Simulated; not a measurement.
## How much do the gradients of K2NaH6N3 depend on the method?

Cell: an entry of the Crystallography Open Database (COD) whose atoms were relaxed with PBE, the cell held.

Space group P4_2/m (No. 84); a = 7.0044, c = 12.3617 Å.

```
site  Wyckoff  site symmetry       x       y       z
  K1       4i            2..  0.0000  0.5000  0.1506
  K5       2f           -4..  0.5000  0.5000  0.2500
  K7       2a          2/m..  0.0000  0.0000  0.0000
  Na       4j            m..  0.3651  0.3288  0.0000
 H13       8k              1  0.1650  0.1519  0.2196
 H21       8k              1  0.3327  0.0594  0.1485
 H29       8k              1  0.7075  0.2487  0.0650
 N37       8k              1  0.2690  0.1890  0.1646
 N45       4j            m..  0.7261  0.3389  0.0000
```

One atom of each set is listed.

First run. Computed with an electronic-structure code: DFT, PBE, plane waves and PAW, scalar-relativistic, 420 eV cutoff, Γ-centred 4×4×3 k-points, Fermi–Dirac smearing 0.02 eV.

```json
{"site": "K1", "V_zz (10²¹ V/m²)": "-0.30", "η": "0.60"}
{"site": "K5", "V_zz (10²¹ V/m²)": "3.44", "η": "0.00"}
{"site": "K7", "V_zz (10²¹ V/m²)": "-1.10", "η": "0.38"}
{"site": "Na", "V_zz (10²¹ V/m²)": "0.67", "η": "0.42"}
{"site": "H13", "V_zz (10²¹ V/m²)": "3.68", "η": "0.13"}
{"site": "H21", "V_zz (10²¹ V/m²)": "3.69", "η": "0.11"}
{"site": "H29", "V_zz (10²¹ V/m²)": "3.65", "η": "0.11"}
{"site": "N37", "V_zz (10²¹ V/m²)": "-7.36", "η": "0.81"}
{"site": "N45", "V_zz (10²¹ V/m²)": "-7.52", "η": "0.80"}
```

Second run. The same atoms and settings, except that the gradients are read without the response of the frozen cores to their surroundings (frozen_core: stored), which the first run includes.

Question: Given the first result, estimate the second.

Answer: 

```csv
site,V_zz,η,change of V_zz
K1,-0.28,0.63,+0.02
K5,3.35,0.00,-0.09
K7,-1.07,0.37,+0.03
Na,0.66,0.41,-0.01
H13,3.68,0.13,0.00
H21,3.69,0.11,0.00
H29,3.65,0.11,0.00
N37,-7.63,0.81,-0.27
N45,-7.79,0.80,-0.27
```

The largest change of V_zz is on N45, from -7.52 to -7.79. In per cent, |V_zz| changes by -3 on K, -1 on Na, 0 on H, +4 on N (all sites that start above 0.5).

The entry's hydrogen positions were far off; the other atoms hardly move on relaxation.

Of two timed runs behind this (inputs of 48 atoms), the shorter took 3.4 min of wall time and the longer 14 min, on one thread of Arm Neoverse N1. Launch command: `dft run input.yaml --threads 1 --pin off --max-ram 3072MiB --backend cpu --events-out ev --progress --plain --runs-dir out`. The hosts were shared with other jobs. The program was a development build.
